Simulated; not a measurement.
CuPd (Skaergaardite): equation of state with r2SCAN

CuPd (Skaergaardite):

```
CELL_PARAMETERS angstrom
2.98800 0.00000 0.00000
0.00000 2.98800 0.00000
0.00000 0.00000 2.98800
ATOMIC_POSITIONS crystal
Pd 0.50000 0.50000 0.50000
Cu 0.00000 0.00000 0.00000
```

```
Program             : unnamed code
Task                : equation of state
Functional          : r2SCAN
Potentials or basis : all-electron LAPW, scalar-relativistic
Basis error allowed : 0.001 eV/atom
k mesh              : 9 × 9 × 9
Occupations         : fermi-dirac, width 0.05 eV
Spin                : no spin polarisation
```

- Equilibrium volume: 13.23 Å³/atom
- Bulk modulus: 171 GPa
- Pressure derivative of the bulk modulus: 5.3

Energy against volume, from the lowest point:
```csv
volume (Å³/atom),energy (meV/atom)
12.538,21.52
12.805,7.56
13.072,0.67
13.339,0.00
13.605,4.82
13.872,14.42
14.139,28.29
```

All runs of the series together: 67 s on 1 thread of Intel(R) Xeon(R) 6975P-C (Granite Rapids), on a shared host.
